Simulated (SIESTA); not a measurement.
## DyN under changes of volume

One of the cells (14.751 Å³/atom); the others are scaled copies at fixed shape and fractional positions:

```
Dy N
1.0
     0.00000    2.45250    2.45250
     2.45250    0.00000    2.45250
     2.45250    2.45250    0.00000
Dy N
1 1
Direct
  0.00000 0.00000 0.00000
  0.50000 0.50000 0.50000
```

| Item | Value |
| --- | --- |
| Program | SIESTA 5.4.2 |
| Functional | LDA |
| Potentials or basis | PseudoDojo 0.4 standard with PseudoDojo 3+ lanthanides (4f in the core) (PBE and LDA files) |
| Basis | DZP (energy shift 0.003 Ry; two zetas on semicore shells) |
| Grid cutoff | 800 Ry |
| Energy shift | 0.003 Ry |
| k mesh | 7 × 7 × 7 |
| Occupations | fermi-dirac, width 0.05 eV |
| Spin | collinear spin, ferromagnetic start |
| Starting moments | [5.0, 0.0] μB |

```csv
volume (Å³/atom),energy over the lowest point (meV/atom),pressure (GPa)
13.866,?,?
14.161,0.00,-1.7
14.456,6.19,-5.0
14.751,18.43,-8.2
15.046,35.92,-10.8
15.341,58.16,-13.3
15.636,84.71,-15.5
```

Question: What does the run at 13.866 Å³/atom give?

Answer: Energy over the lowest point 0.45 meV/atom; pressure 2.1 GPa.

Worked out: A Birch-Murnaghan fit of order 3 (a polynomial in V^(-2/3)) to the other rows has its minimum at 14.03 Å³/atom, just outside them, with B0 = V·E''(V) = 181 GPa and B' = 4.4. It gives 0.43 meV/atom at 13.866 Å³/atom, against the run's 0.45, and -dE/dV = 2.2 GPa, against 2.1.

Energies are extrapolated to zero smearing.

Caveats: the magnetic or orbital state may not be the lowest; the potentials were made for another functional, which shifts forces and pressure; short orbitals over semicore shells can move pressures by several GPa; the basis of atomic orbitals isn't converged, which shifts pressures, moduli and gaps.

Run times: 7 timed runs behind this (LDA single point; inputs of 2 atoms) took 81 to 96 s of wall time each (median 85 s), on one thread of Intel Xeon 6975P-C (Granite Rapids). Launch command of the longest: `siesta < DyN.fdf > DyN.out 2>&1`. The hosts were shared with other jobs, which can slow a run.
